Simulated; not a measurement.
# How much do the gradients of Cu2O with Sb replacing O depend on the method?

Cell: a supercell of Cu2O (cuprite type, Pn-3m) built from a structure deposited in the COD, with the ions relaxed around the defect (PBE).

```cif
data_Cu32SbO15
_symmetry_space_group_name_H-M 'P-43m'
_symmetry_Int_Tables_number 215
_cell_length_a 8.5200
_cell_length_b 8.5200
_cell_length_c 8.5200
_cell_angle_alpha 90.000
_cell_angle_beta 90.000
_cell_angle_gamma 90.000
loop_
_atom_site_label
_atom_site_type_symbol
_atom_site_symmetry_multiplicity
_atom_site_Wyckoff_symbol
_atom_site_fract_x
_atom_site_fract_y
_atom_site_fract_z
Cu1 Cu 4 e 0.1584 0.1584 0.1584
Cu2 Cu 12 i 0.1229 0.1229 0.6291
Cu4 Cu 12 i 0.1286 0.6170 0.6170
Cu8 Cu 4 e 0.6253 0.6253 0.6253
Sb Sb 1 a 0.0000 0.0000 0.0000
O34 O 3 d 0.0000 0.0000 0.5000
O36 O 3 c 0.0000 0.5000 0.5000
O40 O 1 b 0.5000 0.5000 0.5000
O41 O 4 e 0.2830 0.2830 0.2830
O42 O 4 e 0.2501 0.2501 0.7499
```

One atom of each set is listed.

First run. The numbers come from a DFT calculation (PBE, plane waves and PAW, scalar-relativistic, 420 eV cutoff, Γ-centred 2×2×2 k-points, Fermi–Dirac smearing 0.01 eV, cell charge -1).

| site | V_zz (10²¹ V/m²) | η |
| --- | --- | --- |
| Cu1 | -7.85 | 0.00 |
| Cu2 | -6.13 | 0.29 |
| Cu4 | -7.10 | 0.18 |
| Cu8 | -6.03 | 0.00 |
| Sb | 0.00 | – |
| O34 | -0.24 | 0.00 |
| O36 | -0.041 | 0.00 |
| O41 | -3.10 | 0.00 |
| O42 | -0.16 | 0.00 |

Second run. The same atoms and settings, except that the functional is r2SCAN and the cutoff is 500 eV.

Problem. What does the second run give?

Solution. 

```tsv
site	V_zz	η	change of V_zz
Cu1	-10.04	0.00	-2.19
Cu2	-8.67	0.22	-2.54
Cu4	-9.79	0.13	-2.69
Cu8	-8.70	0.00	-2.67
Sb	0.00	–	0.00
O34	-0.26	0.00	-0.02
O36	-0.13	0.00	-0.09
O41	-3.10	0.00	0.00
O42	-0.22	0.00	-0.06
```

The largest change of V_zz is on Cu4, from -7.10 to -9.79. In per cent, |V_zz| changes by +28 to +44 on Cu, 0 on O (all sites that start above 0.5). Other sites without a gradient aren't listed.

The defect repeats with the cell of 48 atoms, so it feels its images: sites between two images don't show the values beside a lone defect, and zeros or small values of η there can come from the images' arrangement. Cu carries a gradient in the pure host already, so the values there aren't the defect's effect alone. The relaxation keeps the site symmetry -43m of the start, so the impurity can't leave its site; a start off the site could end lower. A uniform background compensates the cell's charge. Semilocal functionals underestimate gradients at Cu(I) with two or three neighbours, in Cu₂O by a fifth to nearly a half. Without spin–orbit coupling (the program notes it for Sb) the gradients can shift by some per cent, and by up to a factor of two as the program warns.
For the first run: With a gap of 0.7 eV on this mesh, small gradients can still move by 0.1 × 10²¹ V/m² or more as the k-mesh gets denser. The cell keeps the host's lattice, and with the defect in it the PBE pressure is 10 GPa (in a charged cell this depends on the convention for the mean potential).
For the second run: With a gap of 0.9 eV on this mesh, small gradients can still move by 0.1 × 10²¹ V/m² or more as the k-mesh gets denser. The cell keeps the host's lattice, and with the defect in it the r2SCAN pressure is 5 GPa (in a charged cell this depends on the convention for the mean potential).

Run times: of two timed runs behind this (inputs of 48 atoms), the shorter needed 2.6 min of wall time and the longer 2.8 min, on 4 threads of Arm Neoverse N1 or Intel Xeon Platinum 8375C (Ice Lake). Launch command: `dft run input.yaml --threads 4 --pin off --max-ram 8192MiB --backend cpu --events-out ev --progress --plain --runs-dir out`. The machines were shared, so the times are rough. The program was a development build.
